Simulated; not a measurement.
## Cu₃Sn (Pmmn): electronic heat capacity and spin susceptibility from the density of states

Computed with DFT PBEsol, scalar-relativistic, plane waves, PAW.

Cutoff 420 eV; k points 8×8×8 on the computed 8-atom cell (Γ-centred); Gaussian smearing, width 0.10 eV; no spin polarisation.

Relaxed cell: Pmmn, a = 4.237 Å, b = 5.444 Å, c = 4.798 Å, α = 90.00°, β = 90.00°, γ = 90.00°, 8 atoms in the primitive cell. Whether it is the stable form of this composition wasn't checked.

The density of states at the Fermi level is 2.152 states/eV in the cell of 8 atoms (2 formula units; both spins, tetrahedra on a 12×12×12 mesh).

Problem. What Sommerfeld coefficient and Pauli susceptibility does this give?

Solution. Per formula unit N(E_F) = 1.076 states/eV. γ = (π²/3) k_B² N(E_F) N_A = 2.357 mJ/(mol K²) per state/eV, so γ = 2.5 mJ/(mol K²), a mole of formula units. χ_P = μ_B² N(E_F) N_A = 3.23×10⁻⁵ emu/mol per state/eV gives 3.5×10⁻⁵ emu/mol. This is the bare band result: a measured γ of the same phase is as a rule larger by a factor 1 + λ from phonons and spin fluctuations, the spin part of χ is larger by the Stoner factor, and a measured χ also holds orbital and core terms. N(E_F) at one energy is sensitive to the mesh where the density of states has sharp peaks.

Cost: 1 run of about 6.8 core-minutes, on Arm Neoverse V2 (shared hosts).